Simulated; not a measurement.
# CuCl: the cell at several levels of theory

The task here is to estimate one member of a computed series from the others.

The runs shown are made with an electronic-structure code. PAW datasets, plane waves, zero pressure. No spin polarisation and no zero-point or thermal motion.

### Starting point

Space group P6_3mc (No. 186), hexagonal; a = 3.910 Å, c = 6.420 Å in the conventional setting, 21.25 Å³ an atom. Around Cu lie 4 Cl at 2.38–2.47 Å; around Cl lie 4 Cu at 2.38–2.47 Å.

Coordinates:

Space group P6_3mc (No. 186). a = 3.910 Å, b = 3.910 Å, c = 6.420 Å, α = 90.00°, β = 90.00°, γ = 120.00°
| atom | site | symmetry | x | y | z |
| --- | --- | --- | --- | --- | --- |
| Cu | 2b | 3m. | 0.3333 | 0.6667 | 0.0000 |
| Cl | 2b | 3m. | 0.3333 | 0.6667 | 0.3850 |

Set-up of the first run:

input.yaml reads:

```yaml
crystal:
  lattice:
    - [3.91, 0.0, 0.0]
    - [-1.955, 3.3861593288, 0.0]
    - [0.0, 0.0, 6.42]
  atoms:
    - { symbol: Cu, position: [0.3333333333, 0.6666666667, 0.0] }
    - { symbol: Cu, position: [0.6666666667, 0.3333333333, 0.5] }
    - { symbol: Cl, position: [0.3333333333, 0.6666666667, 0.385] }
    - { symbol: Cl, position: [0.6666666667, 0.3333333333, 0.885] }
kpoints:
  mp_grid: { grid: [12, 12, 4] }
hamiltonian:
  xc: pbe
scf:
  occupations: { method: fermi_dirac, width: 0.02 }
relax:
  f_tol: 0.005
  cell: {}
```

The run is started by

```bash
dft run input.yaml --threads 2 --pin off --max-ram 2211MiB --backend cpu --events-out ev --progress --plain --runs-dir out
```

Among the steps run: Relaxation with PBE; Relaxation with r2SCAN; Relaxation with PBEsol; Relaxing with LDA; Relaxing with HSE06.

One of the session's tables, all rows but one given; the rest of the session is left out.

It belongs to the step «The cells side by side». 

| level | a (Å) | c (Å) | volume (Å³/atom) |
| --- | --- | --- | --- |
| PBE | 3.821 | 6.312 | 19.952 |
| r2SCAN | 3.764 | 6.267 | 19.221 |
| PBEsol | 3.717 | 6.182 | 18.493 |
| LDA | 3.657 | 6.092 | 17.639 |
| HSE06 | ? | ? | ? |

Q: Estimate the row for HSE06 from the others.

The run gave: a (Å): 3.846; c (Å): 6.323; volume (Å³/atom): 20.245. In the column «a (Å)» it is the highest.

From the start to the first minimum the volume moved by -6.1 %. The volume runs from LDA (least) to HSE06 (most), a spread of 14.8 %, or 4.7 % in length if all axes shared it alike. LDA's volume lies 11.6 % below PBE's. The meshes differ: PBE 12×12×4, r2SCAN 12×12×4, PBEsol 12×12×4, LDA 12×12×4, HSE06 6×6×4.

Wall-clock times with 4 atoms in the input: PBEsol relaxation, 59 s; LDA relaxation, 60 s; PBE relaxation, 64 s; r2SCAN relaxation, 2.8 min; HSE06 relaxation, 11 min. They ran on 2 threads (processor not recorded). The times give a sense of scale, and aren't a controlled comparison. The program was a development build.
